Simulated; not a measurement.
**W (bcc): from the first guess to the electronic structure**

Task: find the zero-pressure cell of W (bcc) and describe its electrons. Whether the element takes this structure at low temperature is a separate question.

Computed with an electronic-structure code (DFT PBEsol, scalar-relativistic, plane waves, PAW, unless a step's input says otherwise).

**1. Starting point**

It takes space group Im-3m (No. 229, cubic). Conventional cell: a = 3.160 Å, b = 3.160 Å, c = 3.160 Å, α = 90.00°, β = 90.00°, γ = 90.00°. W (site symmetry m-3m) is surrounded by 8 W at 2.74 Å.

As a file:

```
CELL_PARAMETERS angstrom
-1.58000 1.58000 1.58000
1.58000 -1.58000 1.58000
1.58000 1.58000 -1.58000
ATOMIC_POSITIONS crystal
W 0.00000 0.00000 0.00000
```

**2. At the starting volume**

Input file input.yaml:

```yaml
crystal:
  lattice:
    - [-1.58, 1.58, 1.58]
    - [1.58, -1.58, 1.58]
    - [1.58, 1.58, -1.58]
  atoms:
    - { symbol: W, position: [0.0, 0.0, 0.0] }
basis:
  ecutwfc: 420
  ecutrho_ratio: 4
kpoints:
  mp_grid: { grid: [18, 18, 18] }
hamiltonian:
  xc: pbesol
scf:
  occupations: { method: gaussian, width: 0.05 }
output:
  forces: true
  stress: true
  eigenvalues: true
```

After this run come: Next volume: 15.592 Å³/atom; A step to a new volume; Bands and density of states at the final cell.

**Question.** What will these runs give? Wanted: space group; conventional cell; volume; pressure; gap; states at the Fermi level.

**Answer**, as computed:

```
                 quantity                                                                      value
              space group                                                            Im-3m (No. 229)
        conventional cell  a = 3.154 Å, b = 3.154 Å, c = 3.154 Å, α = 90.00°, β = 90.00°, γ = 90.00°
                   volume                                                             15.692 Å³/atom
                 pressure                                                                   0.00 GPa
                      gap                                                               none (metal)
states at the Fermi level                                                       0.40 per eV per cell
```

**Reading.** From the first run shown, the volume went from 15.78 to 15.69 Å³/atom (-0.5 %) in 3 runs, where the pressure is zero within 0.01 GPa. There is no gap at this level of theory; the largest share of the states at the Fermi level is W 5d (95 % of the projected weight). Against the measured lattice constant a of W, 3.16519 Å (297.95 K; powder; a printed reference work, monograph, original work of 1987), the calculated 3.154 Å is off by -0.3 %. The calculation is for 0 K without zero-point motion. Spin–orbit coupling is left out, though the cell holds W; in elements this heavy it can shift levels and gaps by tenths of an eV.

**Sources of the measured values.**

Α-Tungsten is a body-centred cubic metal (Im-3m) whose partly filled 5d band binds it strongly, making it stiff and slow to expand on heating.

Synchrotron diffraction with Rietveld refinement gives a = 3.16047 ± 0.00006 Å for as-printed pure tungsten and 3.16162 ± 0.00004 Å for the tungsten matrix of an as-printed alloy with 0.5 ZrC, which has the larger microstrain [1]. Both lie 0.1–0.2 % below the usual room-temperature constant, far outside the fit errors. Thermal and zero-point expansion together make the room-temperature constant roughly 0.005 Å larger than a static one, so this offset matters in a comparison.

In a 20 nm film between HfO₂ layers on sapphire, the (110) spacing was 0.2252 nm at 1520 °C and 0.2239 nm after cooling to room temperature, with almost all the stress released [6]. Before that relaxation, the same kind of film expanded by 4 × 10⁻⁶ K⁻¹ up to 200 °C, which the source finds in good agreement with bulk tungsten [6]. Substrate curvature gives a mean of 5.1 × 10⁻⁶ K⁻¹ for a nanocrystalline film on silicon, in a study that finds expansion to depend on nanostructure [7]. The two coefficients also differ in direction, out of plane for the first and in plane for the second, and in temperature range.

Surface Brillouin spectroscopy on bulk polycrystalline tungsten, analysed as isotropic, gives E = 387 ± 17 GPa, G = 152.5 ± 4.5 GPa, K = 307 ± 16 GPa and a Poisson ratio of 0.288 ± 0.001, with K bounded above by the literature value [3]. An earlier static compression to 200 GPa, quoted in [2], also gives 307 GPa, with a pressure derivative of 4.53. Because of the bound, the match in K is weak confirmation. A sputtered layer squeezed between diamond micro-anvils reached a = 2.6659 ± 0.0015 Å, from which two equations of state give 423–516 GPa [2]. That point therefore cannot test an equation of state independently.

Hard X-ray photoemission at 5.93 keV on an argon-sputtered polycrystalline foil places the core levels, each to ± 0.05 eV, at 31.3 and 33.5 eV (4f₇/₂, 4f₅/₂), 36.9 and 47.6 eV (5p₃/₂, 5p₁/₂), 75.2 eV (5s), 243.4 and 255.9 eV (4d₅/₂, 4d₃/₂), 1806.3 and 1868.4 eV (3d₅/₂, 3d₃/₂), 2277.5 and 2571.3 eV (3p₃/₂, 3p₁/₂) and 2817.3 eV (3s) [4]. Soft X-ray positions differ by up to 0.3 eV, and the 3p and 3s lines are more than 10 eV wide [4]. An earlier Au Mα measurement, quoted in [4], put 3d₅/₂ at 1807.6 eV. These energies include relaxation around the core hole; semi-local Kohn–Sham eigenvalues lie shallower.

With the metal's L₃ edge set at 10206 eV, the 2p₃/₂ → 5d resonance of a metal disc peaks at 10208 eV, and an emission feature near −35 eV relative to the Fermi energy is assigned to the 4f orbitals alongside a calculated density of states [5]. The photoemission 4f energies are the sharper reference.

Sources

[1] "Alloying Effects on the Microstructure and Properties of Laser Additively Manufactured Tungsten Materials" (2023, arXiv:2311.02034)
[2] "Rapid Growth of Nanocrystalline Diamond on Single Crystal Diamond for Studies on Materials under Extreme Conditions" (2018, doi:10.1038/s41598-018-19915-9)
[3] "Amorphous, ultra-nano- and nano-crystalline tungsten-based coatings grown by Pulsed Laser Deposition: mechanical characterization by Surface Brillouin Spectroscopy" (2017, arXiv:1710.07581)
[4] "Lifetime effects and satellites in the photoelectron spectrum of tungsten metal" (2021, arXiv:2109.04761)
[5] "Comparative study of the around-Fermi electronic structure of 5d metals and metal-oxides by means of high-resolution X-ray emission and absorption spectroscopies" (2020, doi:10.1107/S1600577520003690)
[6] "Structural degradation of tungsten sandwiched in hafnia layers determined by in-situ XRD up to 1520 °C" (2021, doi:10.1038/s41598-021-82821-0)
[7] "Coefficient of thermal expansion of nanostructured tungsten based coatings assessed by thermally induced substrate curvature method" (2017, arXiv:1710.08183)

From a printed reference work, monograph, original work of 1987, for a powder of W at 297.95 K: lattice constant a 3.16519 ± 0.000027 Å.

Timing: 4 timed runs behind this (PBEsol single point) took 0.62 to 4.6 s of wall time each, on 4 threads (processor not recorded). The program was a development build.
